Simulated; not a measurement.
**EuAl2Si2 (P-3m1): equation of state**

One table from this session's results is given with a row withheld; the runs are named, their logs left out.

Computed with an electronic-structure code (DFT r²SCAN, scalar-relativistic, plane waves, PAW, unless a step's input says otherwise).

3 further runs of the same task are left out: 1 for a known fault of the program, 2 that didn't finish. Runs told in other sessions of the task aren't counted.

## The starting structure

It takes space group P-3m1 (No. 164, trigonal). The conventional cell has a = 4.178 Å, b = 4.178 Å, c = 7.090 Å, α = 90.00°, β = 90.00°, γ = 120.00°. Around Eu (site symmetry -3m) lie 6 Si at 3.07 Å. Around Al (site symmetry 3m) lie 4 Si at 2.52 to 2.57 Å. Si (site symmetry 3m) is surrounded by 4 Al at 2.52 to 2.57 Å and 3 Eu at 3.07 Å.

Structure file:

```cif
data_structure
_symmetry_space_group_name_H-M 'P 1'
_symmetry_Int_Tables_number 1
_cell_length_a 4.1784
_cell_length_b 4.1784
_cell_length_c 7.0897
_cell_angle_alpha 90.000
_cell_angle_beta 90.000
_cell_angle_gamma 120.000
_cell_volume 107.20
loop_
_atom_site_label
_atom_site_type_symbol
_atom_site_fract_x
_atom_site_fract_y
_atom_site_fract_z
_atom_site_occupancy
Eu1 Eu 0.00000 0.00000 0.00000 1
Al1 Al 0.33333 0.66667 0.63073 1
Al2 Al 0.66667 0.33333 0.36927 1
Si1 Si 0.33333 0.66667 0.26839 1
Si2 Si 0.66667 0.33333 0.73161 1
```

An earlier run at r²SCAN left this cell at 21.440 Å³/atom and -0.04 GPa (8×8×4 mesh).

Volume factors to run: 0.980, 1.020, 0.960, 1.040, 1.070.

The first run:

The input, input.yaml:

```yaml
crystal:
  lattice:
    - [4.150385824, 0.0, 0.0]
    - [-2.075192912, 3.5943395591, 0.0]
    - [0.0, 0.0, 7.0421186541]
  atoms:
    - { symbol: Eu, position: [0.0, 0.0, 0.0], spin: 7.43 }
    - { symbol: Al, position: [0.3333333333, 0.6666666667, 0.6307297378] }
    - { symbol: Al, position: [0.6666666667, 0.3333333333, 0.3692702622] }
    - { symbol: Si, position: [0.3333333333, 0.6666666667, 0.2683889333] }
    - { symbol: Si, position: [0.6666666667, 0.3333333333, 0.7316110667] }
basis:
  ecutwfc: 500
  ecutrho_ratio: 4
kpoints:
  mp_grid: { grid: [8, 8, 4] }
hamiltonian:
  xc: r2scan
scf:
  occupations: { method: gaussian, width: 0.05 }
output:
  forces: true
  stress: true
  eigenvalues: true
  populations: true
magnetization:
  spin_polarized: true
relax:
  f_tol: 0.01
  max_steps: 40
  cell: { stress_tol: 0.1, fix: [volume] }
```

Command:

```
$ dft run input.yaml --threads 4 --pin off --max-ram 7168MiB --backend cpu --events-out ev --progress --plain --runs-dir out
```

Steps of the session up to this table: Volume × 0.980; At 1.020 of the relaxed volume; Scaling the volume by 0.960; Scaling the volume by 1.040; Volume × 1.070.

One of the session's tables, all rows but one given; the rest of the session is left out.

It belongs to the step «The fit». 

| volume (Å³/atom) | energy (meV/atom) | pressure (GPa) | moment of atom 1 (μB) |
| --- | --- | --- | --- |
| 20.582 | 7.17 | 2.83 | 6.72 |
| 21.011 | 1.66 | 1.32 | 6.74 |
| 21.440 | 0.00 | -0.04 | 6.75 |
| 21.868 | ? | ? | ? |
| 22.297 | 6.80 | -2.38 | 6.78 |
| 22.940 | 19.31 | -3.82 | 6.80 |

**Question.** Estimate the row for volume (Å³/atom) = 21.868.

Worked estimate for «energy (meV/atom)». A straight line through the neighbours (21.440, 0.00) and (22.297, 6.80) gives 0.00 + (6.80 − 0.00) × (21.868 − 21.440) / (22.297 − 21.440) = 3.40; a parabola fitted to 4 rows on both sides gives 1.91.

As computed: energy (meV/atom): 1.83; pressure (GPa): -1.28; moment of atom 1 (μB): 6.77. In «energy (meV/atom)» the line misses by +1.57 and the parabola by +0.08.

To keep in mind: Warnings in the runs' records: given moment on shells, stability check not made.

Time and hardware: 6 of the runs behind this (inputs of 5 atoms) took 49 to 56 s of wall time each (median 52 s), on 4 threads of Arm Neoverse V1. The hosts were shared with other jobs. The program was a development build.
